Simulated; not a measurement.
Runs of the program on EuAl2Ge2. The structure is trigonal, space group P-3m1 (No. 164). The conventional cell has a = 4.214 Å, b = 4.214 Å, c = 7.320 Å, α = 90.00°, β = 90.00°, γ = 120.00°. Eu (site symmetry -3m) is surrounded by 6 Ge at 3.13 Å and 6 Al at 3.60 Å. Around Ge (site symmetry 3m) lie 4 Al at 2.53 to 2.71 Å. Around Al (site symmetry 3m) lie 4 Ge at 2.53 to 2.71 Å.

```csv
task,level,cell,smearing,points for each segment of the path,gap on the mesh (eV),pressure (GPa),moment (μB),relaxed volume (Å³/atom),largest force (eV/Å)
relaxation of cell and atoms,RPBE+D4,relaxed,fermi-dirac 0.05 eV,-,-,0.0,6.85,21.50,-
band structure,PBE,as given,fermi-dirac 0.05 eV,14,none,0.0,(b),-,0.34
single point,PBE,as given,gaussian 0.011 eV,-,none,0.0,6.89,-,0.34
relaxation of cell and atoms,RPBE+D3(BJ),relaxed,fermi-dirac 0.05 eV,-,none,0.0,6.81,17.91,-
relaxation of cell and atoms,revPBE+D3(BJ),relaxed,fermi-dirac 0.05 eV,-,-,0.0,(c),(a),-
```

Alike in all rows: potentials or basis built-in PAW; spin collinear, ferromagnetic start; k mesh 7 × 7 × 4; cutoff (eV) 420.

Fill in the values left out.

(a) 21.15; (b) 6.88; (c) 6.84.

Caveats: spin-orbit coupling is left out, which moves the levels of the heavy elements; without U or exact exchange the f levels are misplaced, which can close gaps and shift moments and volumes; the plane-wave basis is chosen anew once the cell has moved, so the energies of steps on either side of that aren't comparable (some runs); the PAW data sets come from PBE, with cores solved anew for the run's functional, which leaves a small shift of forces and pressure (some runs); the electronic state changed during the relaxation (some runs); the volume moved by over 15 % (some runs); the volume moved by -20 % from the deposited cell, more than functionals usually miss (some runs).

A k mesh can miss the band edges, and the runs leave out spin-orbit coupling on Eu, Ge.

A gap of «none» marks a metal or a gap under the smearing width.

Wall-clock times with 5 atoms in the input: PBE single point, 7.7 s; PBE band structure, 12 s; revPBE+D3(BJ) cell relaxation, 42 s; RPBE+D4 cell relaxation, 42 s; RPBE+D3(BJ) cell relaxation, 72 s. They ran on 2 threads of Intel Xeon 6975P-C (Granite Rapids) or Intel Xeon Platinum 8488C (Sapphire Rapids). Launch command: `dft run input.yaml --threads 2 --pin off --max-ram 5632MiB --backend cpu --events-out ev --progress --plain --runs-dir out`. The times give a sense of scale, and aren't a controlled comparison. The hosts were shared, and the program was a development build.
